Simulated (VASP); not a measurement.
Wanted: the native input for a VASP 6.6.1 run.

| Item | Value |
| --- | --- |
| Task | single point |
| Functional | PBE |
| Potentials or basis | VASP PAW PBE potentials, release 64 (La_GW, Sb_d_GW) |
| Cutoff | 500 eV |
| k mesh | 4 × 4 × 4 |
| Occupations | gaussian, width 0.02 eV |
| Spin | no spin polarisation |
| Further INCAR settings | ALGO = Fast; EDIFF = 1e-06 |

The structure of LaSb lies in POSCAR:

```
LaSb
1.0
    4.1704960000      0.0000000000      0.0000000000
    0.0000000000      4.1704960000      0.0000000000
    0.0000000000      0.0000000000      3.5037070000
La Sb
1 1
Direct
    0.0000000000      0.0000000000      0.0000000000
    0.5000000000      0.5000000000      0.5000000000
```

The cell comes from a database or a generator and needn't be the stable form of this composition.

One way to write it, as run:

INCAR

```
  PREC = Accurate
  ENCUT = 500
  EDIFF = 1E-6
  ISMEAR = 0
  SIGMA = 0.02
  LREAL = False
  LASPH = True
  NELM = 100
  ALGO = Fast
  ISIF = 2
  LWAVE = False
  LCHARG = False
  GGA = PE
```

KPOINTS

```
regular mesh
0
Gamma
  4 4 4
```

Potentials or basis: VASP PAW PBE potentials, release 64 (La_GW, Sb_d_GW).

The run is started by

```console
$ cat potpaw_PBE.64/La_GW/POTCAR potpaw_PBE.64/Sb_d_GW/POTCAR > POTCAR
$ mpirun -np 1 vasp_std > vasp.out
```

Results of the run:

* Pressure: -0.4 GPa
* Band gap on the k mesh: none (metal or under the smearing width)

Caveat: the k mesh is coarse (spacing up to 0.45 Å⁻¹), so the values aren't converged.

It took 90 s on 1 thread of Intel(R) Xeon(R) Platinum 8488C (Sapphire Rapids) (shared host), peak memory 0.18 GiB.
